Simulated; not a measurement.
# InTe (Fm-3m): relaxation of the atoms with Slater exchange only

Aim: the relaxation of the atoms of InTe with Slater exchange only.

All numbers are computed with an electronic-structure code; they aren't measurements. Logs are shortened: lines on timing, memory, paths and dates and some standing lists are left out, and cuts for length are marked.

## Step 1: The undisturbed crystal

The structure is cubic, space group Fm-3m (No. 225). Conventional cell: a = 6.160 Å, b = 6.160 Å, c = 6.160 Å, α = 90.00°, β = 90.00°, γ = 90.00°. Te (site symmetry m-3m) has 6 In at 3.08 Å as nearest neighbours. In (site symmetry m-3m) is surrounded by 6 Te at 3.08 Å.

## Step 2: Relaxation of the atoms, Slater exchange only (cell strained at random at fixed volume)

input.yaml reads:

```yaml
crystal:
  lattice:
    - [0.112938, 3.188754, 3.132804]
    - [3.11971, 0.169022, 3.07672]
    - [3.176657, 3.189617, 0.112075]
  atoms:
    - { symbol: Te, position_ang: [3.2046525, 3.2736965, 3.1607995] }
    - { symbol: In, position_ang: [0.0, 0.0, 0.0] }
kpoints:
  mp_grid: { grid: [6, 6, 6] }
scf:
  occupations: { method: fermi_dirac, width: 0.05 }
hamiltonian:
  xc: { exchange: slater, correlation: none }
  pseudopotentials:
    kind: all_electron
    lapw: { basis_error: 0.0005 }
    nuclear_model: point
output:
  forces: true
  stress: true
relax:
  f_tol: 0.005
  max_steps: 60
```

Potentials or basis: all-electron LAPW, point nuclei.

Run with:

```bash
$ dft run input.yaml --threads 1 --pin off --max-ram 2560MiB --backend cpu --events-out ev --progress --plain --runs-dir out
```

Output:

```text
Warning: RAYON_NUM_THREADS=1 ignored (pool sized by the plan → 1); use --threads N
The last accepted step is kept in <dir> (removed where the run ends without a failure and the disk answers)
LAPW: plane waves up to 7.918 Å⁻¹, error target 5.0e-4 eV per atom; small_component_spin mean_spin; In in spheres of 1.492 Å, 21 of its electrons in bands, Dirac shells []; Te in spheres of 1.466 Å, 24 of its electrons in bands, Dirac shells [] (how accurate: hamiltonian.pseudopotentials.lapw.basis_error, Limitations)
Engine: dft, x86_64-unknown-linux-gnu
Pseudopotentials: kind: all_electron
Pseudopotential: Te, LAPW, valence charge 24, lapw/all_electron/scalar/Te, Koelling and Harmon's equation, point nucleus
Pseudopotential: In, LAPW, valence charge 21, lapw/all_electron/scalar/In, Koelling and Harmon's equation, point nucleus
Functional definition: unnamed
  exchange = slater_x
  correlation = 0
Crystal: 2 atoms, lattice volume = 58.436 Å³
Basis set: ecut = 238.86036900776963 eV, 501 PW (Γ), exchange–correlation at level 2
Bands: 27, of which v1, the nominal top of the filled ones, is band 23 counted from 1 (22 counted from 0)
Symmetry: 2 space group operations
Space group: P-1 (ITA 2), of the structure as read, at distance tolerance 3.9e-5 Å
k-points: 112 of 216
Non-local potential: Te, projectors of the file, none
Non-local potential: In, projectors of the file, none
Initial density: superposition of atomic densities (chi_scale 0.1, normalization cell, long waves kept (reshape's long-wave potential 0.00 eV rms))
Initial wavefunctions: plane waves of lowest kinetic energy (no species holds an atomic orbital)
Functional: x = slater, c = none
iter 1 solved again at ethr=3.65e-4 eV; its pass at ethr=1.00e-1 eV (dr2=1.64e-1 eV) is discarded
SCF iter   1: F=—  HF=-344384.052311 eV  |F-HF|=—  |Δ(HF+E_count)|=         —  Δρ=1.24e-2  dr2=1.65e-1  ethr=3.65e-4  ⟨swp⟩=2.9  Hψ=19573  notcnv=0
preconditioner: auto → LDOS  [metal: Δε(μ)=0.013 eV  Ē_g=13.786 eV  σ=0.050 eV  W_gap=0.06  n_scr=14 (ndim 8)  ℏωp=21.2 eV  f_vac=0.012  D(μ)=1.72/eV (n_scr^D=14)  β→1.0]
SCF iter   2: F=—  HF=-344383.995357 eV  |F-HF|=—  |Δ(HF+E_count)|=   5.70e-2  Δρ=4.27e-3  dr2=2.31e-2  ethr=3.65e-4  ⟨swp⟩=2.0  Hψ=9298  notcnv=0
iter 3 solved again at ethr=5.02e-6 eV; its pass at ethr=5.14e-5 eV (dr2=2.26e-3 eV) is discarded
SCF iter   3: F=—  HF=-344383.996588 eV  |F-HF|=—  |Δ(HF+E_count)|=   1.23e-3  Δρ=1.29e-3  dr2=2.25e-3  ethr=5.02e-6  ⟨swp⟩=2.0  Hψ=15058  notcnv=0
SCF iter   4: F=—  HF=-344383.978112 eV  |F-HF|=—  |Δ(HF+E_count)|=   1.85e-2  Δρ=5.74e-4  dr2=3.49e-4  ethr=5.01e-6  ⟨swp⟩=3.0  Hψ=9395  notcnv=0
SCF iter   5: F=—  HF=-344383.977993 eV  |F-HF|=—  |Δ(HF+E_count)|=   1.20e-4  Δρ=1.40e-4  dr2=2.00e-5  ethr=7.76e-7  ⟨swp⟩=2.0  Hψ=8815  notcnv=0
SCF iter   6: F=—  HF=-344383.977971 eV  |F-HF|=—  |Δ(HF+E_count)|=   2.14e-5  Δρ=4.91e-5  dr2=1.91e-6  ethr=4.44e-8  ⟨swp⟩=2.0  Hψ=8815  notcnv=0
SCF iter   7: F=—  HF=-344383.977969 eV  |F-HF|=—  |Δ(HF+E_count)|=   1.85e-6  Δρ=1.30e-5  dr2=1.12e-7  ethr=4.24e-9  ⟨swp⟩=2.0  Hψ=8815  notcnv=0
SCF iter   8: F=-344383.977969 eV  HF=-344383.977969 eV  |F-HF|=6.40e-10  |Δ(HF+E_count)|=   7.16e-9  Δρ=1.72e-6  dr2=1.67e-9  ethr=2.50e-10  ⟨swp⟩=2.0  Hψ=8815  notcnv=0
SCF 1 converged in 8 iterations: F = -344383.977969 eV  dr2 = 1.67e-9
relax step   1: F+E_penalty+E_count = -344383.97796930 eV  Δ(F+E_penalty+E_count) = +0.000e0 eV  max|allowed force component| = 0.000e0 eV/Å  Δτ_max = 0.0000 Å  (8 SCF iters, accepted)
SCF converged after 8 iterations
Free energy (F): -344383.977969 eV
Harris-Foulkes:  -344383.977969 eV  (|F-HF|=6.40e-10)
Internal energy: -344383.966208 eV  (E = F + TS)
E sigma→0 (E₀):  -344383.972089 eV
Entropy (-TS):   -0.011761 eV (-5.880 meV/atom)
Fermi energy:    13.471940 eV
--- Per-component energies (eV) ---
  E_band       = -1581.312470
  E_kinetic    = 362809.238543
  E_xc         = -8581.154179
  E_electrostatic = -698612.050572  (all electrons and nuclei)
  E_smearing   = -0.011761  (= −TS)
  E_closure    = 0.000000  (closes the sum)
  E_atoms      = -344377.391797  (free atoms, spherical and without spin; not in F)
  Σ components = -344383.977969   (vs F -344383.977969, Δ=0.00e0)
  Basis errors (estimates in eV, not in F): energy 1.7e-4 per atom: plane waves 1.6e-4 (8.8e-5 summed), levels above the bands 3.0e-46, relativity 3.0e-9, radial functions 7.8e-6, core shells 1.9e-8; eigenvalues (radial functions only) 2.9e-7; not estimated: angular momenta, meshes, grids; target (lapw.basis_error) 5.0e-4; muffin-tin radii In 1.492 Å, Te 1.466 Å
--- Forces (eV/Å), atoms counted from 1 ---
  atom   1  Te     0.00000000     0.00000000     0.00000000
  atom   2  In     0.00000000     0.00000000     0.00000000
  max |Σ_I F_I| component: 0.00e0 eV/Å
--- Stress (GPa, compression-positive) ---
        1.808605      -0.497349      -0.165651
       -0.497349       1.473745      -0.370629
       -0.165651      -0.370629       2.775870
  P = ⅓ Tr σ = 2.0194 GPa (20.194 kbar)
--- Relaxed structure (1 steps of the walk, 1 accepted, 0 SCFs on fresh bases) ---
  F+E_penalty+E_count = -344383.97796930 eV   max|allowed force component| = 0.000e0 eV/Å
  atoms:
    - { symbol: Te, position: [0.4999999999999999, 0.5, 0.49999999999999956] }
    - { symbol: In, position: [0.0, 0.0, 0.0] }
```

It took 38 s on 1 thread of Intel Xeon Platinum 8259CL at 2.50GHz (Skylake/Cascade Lake), shared host; peak memory 0.67 GiB.

Results:

```
Free energy             : -344383.9780 eV
Pressure after relaxing : 2.0 GPa
```

Stress tensor (GPa, compression positive):
```
 1.81 -0.50 -0.17
-0.50  1.47 -0.37
-0.17 -0.37  2.78
```

Final structure:
```cif
data_structure
_symmetry_space_group_name_H-M 'P 1'
_symmetry_Int_Tables_number 1
_cell_length_a 4.4716
_cell_length_b 4.3849
_cell_length_c 4.5030
_cell_angle_alpha 56.861
_cell_angle_beta 57.291
_cell_angle_gamma 57.518
_cell_volume 58.44
loop_
_atom_site_label
_atom_site_type_symbol
_atom_site_fract_x
_atom_site_fract_y
_atom_site_fract_z
_atom_site_occupancy
Te1 Te 0.50000 0.50000 0.50000 1
In1 In 0.00000 0.00000 0.00000 1
```

Caveat: the relaxation stopped at its first step, so nothing moved. Spin-orbit coupling is left out, which matters for the levels of Te.

## Step 3: The reference run

An earlier run on the cell as given: functional PBE; potentials or basis all-electron LAPW, scalar-relativistic; cutoff 199 eV (chosen from the basis error); basis error allowed 0.001 eV/atom; k mesh 8 × 8 × 8; occupations fermi-dirac, width 0.05 eV; no spin polarisation.

* Pressure: 3.0 GPa
* Band gap on the k mesh: none (metal or under the smearing width)
* Loewdin charges: Te +0.15; In -0.10 e
